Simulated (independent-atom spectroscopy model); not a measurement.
# ZnCdTe2: what X-rays and electrons would show

Ahead of a measurement on ZnCdTe2, estimate its thin-foil X-ray spectrum and its fluorescence spectrum.

Method: independent atoms, textbook formulas over atomic cross sections; no chemical shifts or fine structure; level and line energies, yields and scattering factors come from tables; computed with independent-atom spectroscopy model, version 2.

## Step 1: Composition and density

```
formula          : ZnCdTe2
density          : 5.66 g/cm³ (from a DFT-relaxed cell)
molar mass       : 432.99 g/mol
atoms per volume : 31.5 per nm³
```

```csv
element,atoms (%),mass (%)
Zn,25.0,15.1
Cd,25.0,26.0
Te,50.0,58.9
```

## Step 2: EDX spectrum in the electron microscope

Model: thin-foil X-ray emission: photons = atoms x relativistic binary-encounter-Bethe cross section (averaged denominator) with Coster-Kronig feeding x tabulated yield and branching; no absorption or detector response; main K, L (from Ca) and M (from Gd) lines over 0.5 percent, close pairs merged.

Settings:

```json
{
  "elements": ["Zn", "Cd", "Te"],
  "counts": [1, 1, 2],
  "density": 5.66,
  "beam_energy": 200.0,
  "range_end": 10
}
```

Units: density in g/cm³, beam_energy in keV, range_end in keV.

Result record (digits trimmed):

```text
{
  "status": "converged",
  "line_element": ["Zn", "Zn", "Zn", "Zn", "Zn", "Cd", "Cd", "Cd", "Cd", "Te", "Cd", "Cd", "Te", "Cd", "Te", "Cd", "Te", "Te", "Te", "Te", "Te", "Te", "Zn", "Zn"],
  "line_name": ["Ll", "Ln", "La1+2", "Lb1", "Lb3+4", "Ll", "Ln", "La1+2", "Lb1", "Ll", "Lb3+4", "Lb2+15", "Ln", "Lg1", "La1+2", "Lg2+3", "Lb1", "Lb3+4", "Lb6", "Lb2+15", "Lg1", "Lg2+3", "Ka1+2", "Kb1+3"],
  "line_energy [keV]": [0.8838, 0.9069, 1.0116, 1.0347, 1.107, 2.7673, 2.9568, 3.1331, 3.3165, 3.3354, 3.3886, 3.5282, 3.606, 3.7177, 3.7682, 3.9511, 4.0295, 4.1009, 4.1731, 4.3016, 4.5722, 4.829, 8.6311, 9.572],
  "line_intensity [% of strongest]": [3.0136, 1.0704, 53.404, 20.795, 2.7857, 2.0775, 0.63053, 55.663, 21.515, 3.7719, 5.4493, 5.6103, 1.2805, 2.2155, 100.0, 1.0116, 45.114, 18.51, 0.79255, 13.336, 6.1363, 3.859, 50.003, 6.8457]
}
```

Spectrum (EDX); heights are relative areas.

```
   Zn Lℓ 0.8838      3.01 #
   Zn Lη 0.9069      1.07 
 Zn Lα1+2 1.012      53.4 #################
   Zn Lβ1 1.035      20.8 #######
 Zn Lβ3+4 1.107      2.79 #
    Cd Lℓ 2.767      2.08 #
    Cd Lη 2.957     0.631 
 Cd Lα1+2 3.133      55.7 ##################
   Cd Lβ1 3.317      21.5 #######
    Te Lℓ 3.335      3.77 #
 Cd Lβ3+4 3.389      5.45 ##
Cd Lβ2+15 3.528      5.61 ##
    Te Lη 3.606      1.28 
   Cd Lγ1 3.718      2.22 #
 Te Lα1+2 3.768       100 ################################
 Cd Lγ2+3 3.951      1.01 
   Te Lβ1 4.029      45.1 ##############
 Te Lβ3+4 4.101      18.5 ######
   Te Lβ6 4.173     0.793 
Te Lβ2+15 4.302      13.3 ####
   Te Lγ1 4.572      6.14 ##
 Te Lγ2+3 4.829      3.86 #
 Zn Kα1+2 8.631      50.0 ################
 Zn Kβ1+3 9.572      6.85 ##
```
(% of the strongest)

## Step 3: X-ray fluorescence of a thick sample

Model: primary fluorescence of a thick sample under monochromatic X-rays (Sherman equation, cascade cross sections of xraylib); no secondary enhancement or detector response; lines over 1 keV and 0.3 percent, close pairs merged; depth is the 1/e depth of the way in and out.

Settings:

```json
{
  "elements": ["Zn", "Cd", "Te"],
  "counts": [1, 1, 2],
  "density": 5.66,
  "photon_energy": 59.54,
  "incidence_angle": 45,
  "take_off_angle": 45
}
```

Units: density in g/cm³, photon_energy in keV, incidence_angle in degrees, take_off_angle in degrees.

Result record (digits trimmed):

```text
{
  "status": "converged",
  "line_element": ["Te", "Zn", "Cd", "Cd", "Cd", "Cd", "Te", "Te", "Te", "Te"],
  "line_name": ["La1+2", "Ka1+2", "Ka2", "Ka1", "Kb1+3", "Kb2", "Ka2", "Ka1", "Kb1+3", "Kb2"],
  "line_energy [keV]": [3.7682, 8.6311, 22.984, 23.174, 26.083, 26.644, 27.202, 27.472, 30.978, 31.704],
  "line_intensity [% of strongest]": [0.37459, 0.77537, 22.624, 43.263, 14.903, 2.745, 52.704, 100.0, 36.112, 7.4591],
  "line_depth [um]": [1.9181, 6.526, 54.762, 55.66, 69.541, 72.206, 46.159, 47.089, 59.429, 62.031]
}
```

Spectrum (XRF), without widths or background.

```
Te Lα1+2 3.768     0.375 
Zn Kα1+2 8.631     0.775 
  Cd Kα2 22.98      22.6 #######
  Cd Kα1 23.17      43.3 ##############
Cd Kβ1+3 26.08      14.9 #####
  Cd Kβ2 26.64      2.75 #
  Te Kα2 27.20      52.7 #################
  Te Kα1 27.47       100 ################################
Te Kβ1+3 30.98      36.1 ############
  Te Kβ2 31.70      7.46 ##
```
(% of the strongest)

## Step 4: What came out

| quantity | value |
| --- | --- |
| strongest thin-foil line | Te Lα1+2, 3.768 keV |
| strongest fluorescence line | Te Kα1, 27.47 keV |
| depth of that line | 47.1 μm |

In words: In the thin-foil spectrum the strongest is Te Lα1+2 at 3.768 keV; Te gives 45 % of the summed signal with 50 % of the atoms. Cd Lβ1 and Te Lℓ lie only 19 eV apart and may overlap, as may others. In the fluorescence the strongest is Te Kα1 at 27.47 keV; Te gives 70 % of the summed signal with 50 % of the atoms. These are estimates from free-atom data; close to edges a real sample differs.
